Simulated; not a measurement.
## GaAs (F-43m), clamped-ion strain scan

Theory: DFT LDA, scalar-relativistic, plane waves, PAW. The runs took a 420 eV cutoff, a Γ-centred 10×10×10 mesh and Gaussian smearing (0.03 eV). No spin polarisation. Energies are free energies at this smearing, counted from the undisturbed cell; pressure is positive in compression.

Zero of the scan (as given, not relaxed at this level; it stands at -1.9 GPa):

```
Ga As
1.0
     0.00000    2.82685    2.82685
     2.82685    0.00000    2.82685
     2.82685    2.82685    0.00000
Ga As
1 1
Direct
  0.00000 0.00000 0.00000
  0.75000 0.75000 0.75000
```

The cell is strained by ε times the Voigt pattern (0, 0, 0, 0, 1, 0) (xx, yy, zz, yz, xz, xy; engineering shear) with fractional coordinates fixed.

```tsv
ε	ΔE (meV/atom)	stress summed along the pattern (GPa, tension positive)	pressure (GPa)	gap on the mesh (eV)
-0.1500	117.6	?	?	0.10
-0.0750	28.8	-5.54	?	?
0.0000	0.0	0.00	-1.9	0.28
0.0187	1.8	1.37	-1.8	0.26
0.0375	7.2	2.75	-1.7	0.23
0.0562	16.1	4.13	-1.5	0.19
0.0937	45.2	6.95	-0.9	0.10
0.1125	65.4	8.39	-0.5	0.05
0.1312	89.5	9.84	0.0	0.02
```

By symmetry 0.1500 repeats -0.1500, -0.1125 repeats 0.1125, 0.0750 repeats -0.0750, -0.0375 repeats 0.0375 in energy; the slope of the energy along the path changes sign there.

Give the withheld values.

stress summed along the pattern (GPa, tension positive) at ε = -0.1500: -11.33; pressure (GPa) at ε = -0.1500: 0.6; pressure (GPa) at ε = -0.0750: -1.3; gap on the mesh (eV) at ε = -0.0750: 0.15.

Time and hardware: 9 of the runs behind this (LDA single point; inputs of 2 atoms) took 3.4 to 11 s of wall time each (median 9 s), on one thread (processor not recorded). Launch command: `dft run input.yaml --threads 1 --pin off --max-ram 1228MiB --backend cpu --events-out ev --progress --plain --runs-dir out`. The program was a development build.
